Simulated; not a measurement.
All cells below were computed with PBE (plane-wave PAW, no spin polarisation, atoms fixed as given).

Task: Which of them gave these results: gap on the mesh 5.06 eV, pressure 5.9 GPa, largest force 0.00 eV/Å, largest positive Bader charge +0.81 e?
A.
NaCl (420 eV, 8×8×8 mesh on the cell that ran, as a rule the primitive one, fermi-dirac 0.1 eV)
```
Na Cl
1.0
     0.00000    2.86376    2.86376
     2.86376    0.00000    2.86376
     2.86376    2.86376    0.00000
Na Cl
1 1
Direct
  0.00000 0.00000 0.00000
  0.50000 0.50000 0.50000
```
B.
CsCl (420 eV, 7×7×7 mesh on the cell that ran, as a rule the primitive one, fermi-dirac 0.0143 eV)
```cif
data_structure
_symmetry_space_group_name_H-M 'Fm-3m'
_symmetry_Int_Tables_number 225
_cell_length_a 6.5070
_cell_length_b 6.5070
_cell_length_c 6.5070
_cell_angle_alpha 90.000
_cell_angle_beta 90.000
_cell_angle_gamma 90.000
_cell_volume 275.51
loop_
_atom_site_label
_atom_site_type_symbol
_atom_site_symmetry_multiplicity
_atom_site_Wyckoff_symbol
_atom_site_fract_x
_atom_site_fract_y
_atom_site_fract_z
_atom_site_occupancy
Cs1 Cs 4 a 0.00000 0.00000 0.00000 1
Cl1 Cl 4 b 0.50000 0.00000 0.00000 1
```
C.
SrAl2H2 (420 eV, 5×5×4 mesh on the cell that ran, as a rule the primitive one, fermi-dirac 0.1 eV)
```cif
data_structure
_symmetry_space_group_name_H-M 'P 1'
_symmetry_Int_Tables_number 1
_cell_length_a 4.4359
_cell_length_b 4.4603
_cell_length_c 4.8435
_cell_angle_alpha 91.267
_cell_angle_beta 90.571
_cell_angle_gamma 59.641
_cell_volume 82.67
loop_
_atom_site_label
_atom_site_type_symbol
_atom_site_fract_x
_atom_site_fract_y
_atom_site_fract_z
_atom_site_occupancy
H1 H 0.33257 0.35191 0.09621 1
H2 H 0.67134 0.68536 0.90261 1
Al1 Al 0.34840 0.31790 0.48712 1
Al2 Al 0.65358 0.67527 0.54237 1
Sr1 Sr 0.00280 0.99677 0.02965 1
```

Result: B. The others gave SrAl2H2: no gap, 1.1 GPa; NaCl: gap 4.93 eV, -0.4 GPa.

Origins: SrAl2H2, a strained cell with displaced atoms; CsCl, a known structure type with other elements, at an estimated volume; NaCl, a database entry at a rescaled volume. Caveats for one or more cells: the k mesh is coarse if the cell is a metal.

Run times: 3 timed runs behind this (inputs of 2 to 5 atoms) needed 8.2 to 44 s of wall time each, on 1 to 2 threads (processor not recorded). The program was a development build.
